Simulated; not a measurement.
All numbers below come from an electronic-structure code, DFT PBE, scalar-relativistic, plane waves, PAW. Settings: cutoff 420 eV, Γ-centred meshes no coarser than 0.19 Å⁻¹ for metals and 0.3 Å⁻¹ for insulators (2π included), Gaussian smearing.

These are static lattice energies at zero pressure. Larger cells and other orderings weren't all tried, so the list isn't exhaustive. For metals, differences of a few meV/atom aren't resolved. No run is spin-polarised.

5 distinct structures were compared, and only named types are asked about.

(1) Which is lower for LiP, the CuAu (L1_0) or the nickel arsenide (P on Ni sites) structure, and by how much?

(2) Which is lower for LiP, the zinc blende or the CuAu (L1_0) structure, and by how much?

(3) Which is lower for LiP, the nickel arsenide (P on Ni sites) or the zinc blende structure, and by how much?

Answers

(1) The CuAu (L1_0) structure, by 46 meV/atom. It takes 13.4 Å³/atom against 16.6.

(2) The CuAu (L1_0) structure, by 1050 meV/atom. It takes 13.4 Å³/atom against 21.2.

(3) The nickel arsenide (P on Ni sites) structure, by 1004 meV/atom. It takes 16.6 Å³/atom against 21.2.

Cost: 7 of the runs behind this (PBE cell relaxation) took 4.7 s to 3.4 min of wall time each (median 88 s), on 1 to 2 threads of AMD EPYC 7B13 (Zen 3) or Intel Xeon Platinum 8259CL (Skylake/Cascade Lake), where recorded. Some hosts were shared, so the times are rough. The program was a development build.
